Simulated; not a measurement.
From PBE to r2SCAN0 in 7 crystals (computed)

Plane waves and PAW to 500 eV, scalar-relativistic (no spin–orbit coupling). Both gaps are read on the same mesh at the same geometry.

| compound | space group | volume (Å³/atom) | k-mesh |
| --- | --- | --- | --- |
| BeS | F-43m | 14.26 | 4×4×4 |
| HgSe | P3_221 | 27.94 | 4×4×2 |
| P2Ru | Pnnm | 14.42 | 4×2×4 |
| Rb2PtC2 | P-3m1 | 26.08 | 4×4×4 |
| ThCu2P2 | P-3m1 | 18.18 | 6×6×4 |
| ThSO | P4/nmm | 17.62 | 4×4×2 |
| TiO2 | P4_2/mnm | 10.41 | 4×4×4 |

PBE gaps: BeS 3.10 eV, HgSe 0.90 eV, P2Ru 0.49 eV, Rb2PtC2 1.11 eV, ThCu2P2 0.11 eV, ThSO 1.07 eV, TiO2 1.87 eV.

Problem. Order them by the r2SCAN0 gap, smallest first.
A. HgSe
B. TiO2
C. ThCu2P2
D. P2Ru
E. Rb2PtC2
F. ThSO
G. BeS

Solution. C (1.15 eV), D (1.86 eV), A (2.36 eV), E (2.57 eV), F (2.97 eV), B (4.42 eV), G (5.05 eV).

Problem. By how much does each gap open?

Solution. 
| compound | PBE gap (eV) | r2SCAN0 gap (eV) | opening (eV) |
| --- | --- | --- | --- |
| BeS | 3.10 | 5.05 | +1.96 |
| HgSe | 0.90 | 2.36 | +1.46 |
| P2Ru | 0.49 | 1.86 | +1.37 |
| Rb2PtC2 | 1.11 | 2.57 | +1.46 |
| ThCu2P2 | 0.11 | 1.15 | +1.04 |
| ThSO | 1.07 | 2.97 | +1.90 |
| TiO2 | 1.87 | 4.42 | +2.55 |

The gap opens by 1.0 to 2.5 eV: a shift that differs too much between compounds to be replaced by one constant. The gaps are read on the meshes given, which may miss a band edge. Crystals without a gap in PBE, and runs in doubt, are left out.

Caveats: the cell was built from a structure type's sites at the measured volume (ThSO); the structure was taken from the Materials Project database, whose cells are computed, and wasn't matched to a measured crystal (HgSe).

The r2SCAN0 gaps largely keep the PBE order; only ThSO and Rb2PtC2, nearly level in PBE, change places. The opening doesn't simply follow the initial gap: BeS has the widest gap in both functionals, yet TiO2 opens most. In rutile the gap separates O 2p states from fairly compact, empty Ti 3d states, and nonlocal exchange probably acts strongly on such a charge-transfer gap. The two phosphides, with more covalent and delocalised edge states, open least.

A larger opening is not necessarily a better gap. The measured gap of rutile lies between the two computed values, so r2SCAN0 overshoots there. The likely cause is its fixed fraction of unscreened exact exchange, too much for an oxide whose electrons screen the long-range interaction well. The finite gap of HgSe belongs to the cinnabar-type structure and doesn't contradict the semimetallic character of the familiar zinc-blende form. For the other compounds, the size of the shift alone can't show which functional comes closer to experiment.

Wall time of the runs with 2 to 6 atoms in the input: PBE single point (7 runs), 0.35 to 3 s each; r2SCAN0 single point (7 runs), 3.6 to 81 s each. They ran on 4 to 8 threads of Arm Neoverse V1 or Arm Neoverse V2. Launch command of the longest: `dft run input.yaml --threads 4 --pin off --max-ram 8192MiB --backend cpu --events-out ev --progress --plain --runs-dir out`. This isn't a like-for-like benchmark. The hosts were shared with other jobs. The program was a development build.
